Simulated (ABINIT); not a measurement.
# TiZn3 in ABINIT: convergence with smearing width

Crystal: TiZn3.

```
Zn Ti
1.0
     3.88083    0.00000    0.00000
     0.00000    3.88083    0.00000
     0.00000    0.00000    3.88083
Zn Ti
3 1
Cartesian
  1.9404 0.0000 1.9404
  1.9404 1.9404 0.0000
  0.0000 1.9404 1.9404
  0.0000 0.0000 0.0000
```

The cell comes from a database or a generator and needn't be the stable form of this composition.

| Quantity | Value |
| --- | --- |
| Program | ABINIT 10.8.3 (patched build) |
| Task | single point |
| Functional | PBEsol |
| Potentials or basis | unnamed-code NC PBE |
| Cutoff | 1143 eV |
| k mesh | 5 × 5 × 5 |
| Occupations | cold (ABINIT), width 0.272 eV |
| Spin | no spin polarisation |

These are the settings of the first run; the series varies smearing width, with any setting tied to it.

Hardware: 1 thread of Arm Neoverse V1 (shared host).

Q: The values tried are 0.272 eV, 0.2 eV, 0.136 eV, 0.1 eV, 0.05 eV, 0.025 eV, 0.01 eV, loosest first. From which on does the pressure stay within 0.1 GPa of the tightest run that finished?

A: From 0.136 eV on.

```csv
smearing width,energy less the tightest run (meV/atom),pressure (GPa),SCF cycles,CPU time (s),peak memory (GiB)
0.272 eV,-2.27,-2.51,13,120,0.11
0.2 eV,-1.45,-2.51,13,120,0.11
0.136 eV,-0.78,-2.50,14,120,0.11
0.1 eV,-0.53,-2.50,13,110,0.11
0.05 eV,-0.11,-2.46,14,120,0.11
0.025 eV,0.02,-2.43,15,130,0.11
0.01 eV,0.00,-2.40,16,140,0.11
```

Against the tightest run, the energy stays within 1 meV/atom from 0.136 eV on. Narrower smearing needs a denser k mesh, so at a fixed mesh the narrowest width isn't the most accurate. The tightest run that finished is the yardstick and may itself not be fully converged.

Caveat, for the tightest run too: the potentials were made for another functional, which shifts forces and pressure.
